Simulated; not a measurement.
**CaPb8S8 as an electrode: from total energies to capacity**

All numbers below come from DFT PBE+D3(BJ), scalar-relativistic, plane waves, PAW.

Plane waves to 420 eV, a k mesh through Γ of 10×10×10 on the computed 2-atom cell and Gaussian smearing (0.02 eV); no spin polarisation for the host; each changed cell takes a mesh and smearing chosen by its own gap and starts from the host's moments or customary ones, or runs without spin. Cells and atoms are relaxed to the nearest stationary point that keeps the symmetry of their start (forces under 0.02 to 0.04 eV/Å, stress under 0.1 to 0.2 GPa); energies are at zero smearing, without zero-point or thermal terms.

Relaxed PbS, the empty host:

```
Pb S
1.0
     0.00000    2.96575    2.96575
     2.96575    0.00000    2.96575
     2.96575    2.96575    0.00000
Pb S
1 1
Direct
  0.00000 0.00000 0.00000
  0.50000 0.50000 0.50000
```

With Ca put in and relaxed:

```cif
data_structure
_symmetry_space_group_name_H-M 'F-43m'
_symmetry_Int_Tables_number 216
_cell_length_a 12.2023
_cell_length_b 12.2023
_cell_length_c 12.2023
_cell_angle_alpha 90.000
_cell_angle_beta 90.000
_cell_angle_gamma 90.000
_cell_volume 1816.89
loop_
_atom_site_label
_atom_site_type_symbol
_atom_site_symmetry_multiplicity
_atom_site_Wyckoff_symbol
_atom_site_fract_x
_atom_site_fract_y
_atom_site_fract_z
_atom_site_occupancy
Pb1 Pb 16 e 0.84759 0.15241 0.84759 1
Pb2 Pb 16 e 0.87083 0.37083 0.12917 1
S1 S 16 e 0.62826 0.37174 0.12826 1
S2 S 16 e 0.61411 0.61411 0.38589 1
Ca1 Ca 4 a 0.50000 0.50000 0.00000 1
```

The cell CaPb8S8 (454.2 Å³, 1954.2 g/mol) and the cell Pb8S8 (417.4 Å³) differ by 1 Ca. Moving that ion from the filled cell into Ca metal costs E(emptied) + 1 E(Ca) − E(filled) = 0.212 eV.

Problem. Work out the mean voltage, the capacity and the energy density of the active material.

Solution. Each Ca carries 2 electrons, so V = 0.212 eV / (1 × 2 e) = 0.11 V against Ca/Ca²⁺; entropy and pV terms between solids usually shift this by less than 0.1 V. With F/3.6 = 26,801 mAh/mol the capacity per mass of the filled compound is 26,801 × 2 / 1954.2 = 27 mAh/g, and per volume 26,801 × 2 / (0.6022 × 454.22) = 196 mAh/cm³. Times the voltage: 3 Wh/kg and 21 Wh/L against Ca metal; that mass already holds the cycled Ca, while the volume of the plated metal, any excess of it and all inactive parts aren't counted. The cell shrinks by 8.1 % on emptying. These are ideal figures for a topotactic reaction: kinetics, other orderings and break-up into other phases aren't tested.

Spin-orbit coupling is left out. An atom lies near a switch of its D3 coefficient C6 between reference coordination numbers, so the dispersion energy changes steeply there and can make or shift the minimum.

Cost: 2 runs of about 6.1 core-minutes in all, on Arm Neoverse V2 (shared hosts).